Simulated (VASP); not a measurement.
Here is a VASP 6.6.1 calculation.

File INCAR:

```
SYSTEM = TiS
ALGO = Normal ; EDIFF = 1E-6
ENCUT = 520 ; GGA = CA
ISIF = 2 ; ISMEAR = 0
LASPH = .True. ; LCHARG = .True.
LELF = .True. ; LREAL = .False.
LVHAR = .True. ; LWAVE = .False.
NELM = 100 ; PREC = Accurate
SIGMA = 0.1
```

The input KPOINTS:

```
k-points
0
Gamma
  9 9 8
  0 0 0
```

The input POSCAR:

```
TiS
1.0
    3.2671707815      0.0000000000      0.0000000000
   -1.6335853908      2.8294528953      0.0000000000
    0.0000000000      0.0000000000      3.2170621100
Ti S
1 1
Direct
    0.6666666667      0.3333333333      0.0000000000
    0.0000000000      0.0000000000      0.5000000000
```

Potentials or basis: VASP PAW LDA potentials, release 64 (Ti_sv, S).

Run with:

```bash
$ cat potpaw_LDA.64/Ti_sv/POTCAR potpaw_LDA.64/S/POTCAR > POTCAR
$ mpirun -np 1 vasp_std > vasp.out
```

(1) Predict the band gap on the k mesh.

(2) Predict the pressure.

## Answers

(1) none (metal or under the smearing width).

(2) -9.0 GPa.

The LDA single point behind this (2 atoms in its input) took 13 s of wall time on one MPI rank of Intel Xeon Platinum 8259CL (Skylake/Cascade Lake). The host was shared with other jobs, which can slow a run.
